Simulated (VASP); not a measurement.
# LaTe: relaxation of cell and atoms with PBE+rVV10

LaTe:

```
CELL_PARAMETERS angstrom
0.00000 3.21800 3.21800
3.21800 0.00000 3.21800
3.21800 3.21800 0.00000
ATOMIC_POSITIONS crystal
La 0.00000 0.00000 0.00000
Te 0.50000 0.50000 0.50000
```

| Property | Result |
| --- | --- |
| Program | VASP 6.6.1 |
| Task | relaxation of cell and atoms |
| Functional | PBE |
| Dispersion | rVV10 |
| Potentials or basis | VASP PAW PBE potentials, release 64 (La, Te) |
| Cutoff | 600 eV |
| k mesh | 7 × 7 × 7 |
| Occupations | fermi-dirac, width 0.05 eV |
| Spin | no spin polarisation |
| Further INCAR settings | ALGO = Normal; EDIFF = 1e-06; IBRION = 2; EDIFFG = -0.01; NSW = 60; ISIF = 3 |

```
Relaxed volume                         : 33.59 Å³/atom
Relaxed cell                           : a = 4.563 Å, b = 4.563 Å, c = 4.563 Å, α = 60.00°, β = 60.00°, γ = 60.00°
Space group after relaxing (to 0.05 Å) : Fm-3m (No. 225)
Energy gained by relaxing              : 0.4 meV/atom
Ionic steps                            : 3
Pressure after relaxing                : 0.0 GPa
Band gap on the k mesh                 : none (metal or under the smearing width)
```

Step by step:
```tsv
step	energy change (eV)	largest force (eV/Å)	pressure (GPa)	volume (Å³)
1	0.0000	0.0000	0.47	66.65
2	-0.0003	0.0000	-0.34	67.59
3	-0.0008	0.0000	0.00	67.18
```

Final structure:
```yaml
crystal:
  lattice:
    - [0.00000, 3.22653, 3.22653]
    - [3.22653, 0.00000, 3.22653]
    - [3.22653, 3.22653, 0.00000]
  atoms:
    - { symbol: La, position: [0.00000, 0.00000, 0.00000] }
    - { symbol: Te, position: [0.50000, 0.50000, 0.50000] }
```

Levels at points of the mesh, in eV from the Fermi level:
| k point | band 5 | band 6 | band 7 | band 8 | band 9 | band 10 | band 11 | band 12 |
| --- | --- | --- | --- | --- | --- | --- | --- | --- |
| (0.00, 0.00, 0.00) | -12.35 | -2.36 | -2.36 | -2.36 | -0.08 | -0.08 | -0.08 | 0.58 |

Run time: 3.5 min on 1 thread of AMD EPYC 7R43 64-Core Processor (Zen 3), on a shared host, peak memory 0.35 GiB.

Caveat: pairwise dispersion overbinds metals, which lowers pressure and volume. The run has no spin-orbit coupling, so splittings on La, Te are missing.
